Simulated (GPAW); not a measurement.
Runs of GPAW 26.7.0 on Sn. The structure is tetragonal, space group I4_1/amd (No. 141). Conventional cell: a = 5.880 Å, b = 5.880 Å, c = 3.199 Å, α = 90.00°, β = 90.00°, γ = 90.00°. Sn (site symmetry -4m2) has 6 Sn at 3.05 to 3.20 Å as nearest neighbours. 

```csv
task,level,potentials or basis,spin,cell,eigensolver,band path,band points,spin axis theta (degrees),spin axis phi (degrees),pressure (GPa)
band structure,BLYP,"PAW data sets generated in the run's folder for this functional, pw","SOC, no magnetisation",as given,davidson,"GXMGZPNZ1M,XP",80,0,0,(a)
band structure,LDA,"the program's PAW data sets (release 1.2.1) made for this functional, pw","SOC, no magnetisation",as given,-,"GXMGZPNZ1M,XP",60,90,45,-3.3
relaxation of cell and atoms,r2SCAN,"GPAW PAW data sets (gpaw-data 1.2.1), pw",off,relaxed to 1 GPa,-,-,-,-,-,0.9
band structure,SOGGA,"PAW data sets generated in the run's folder for this functional, pw","SOC, no magnetisation",as given,-,"GXMGZPNZ1M,XP",60,0,0,-2.0
```

Alike in all rows: k mesh 7 × 7 × 7; cutoff (eV) 600; smearing fermi-dirac 0.05 eV.

Q: Fill in the values left out.

A: (a) 5.3.

Caveats: spin-orbit coupling was added after a scalar SCF, so levels and gaps hold it while energy, forces, pressure and moments don't (some runs); the real-space grid changes only in steps as the cell moves (some runs); the PAW data sets were made with another functional, which shifts forces and pressure a little (some runs).

Runs at the PBE level aren't shown here.

Wall-clock times with 2 atoms in the input: LDA band structure, 71 s; SOGGA band structure, 75 s; BLYP band structure, 1.9 min; r2SCAN cell relaxation, 14 min. They ran on one thread of Arm Neoverse V2 or Intel Xeon Platinum 8259CL (Skylake/Cascade Lake). Each time covers all that its run computed. The hosts were shared, so the times are rough.
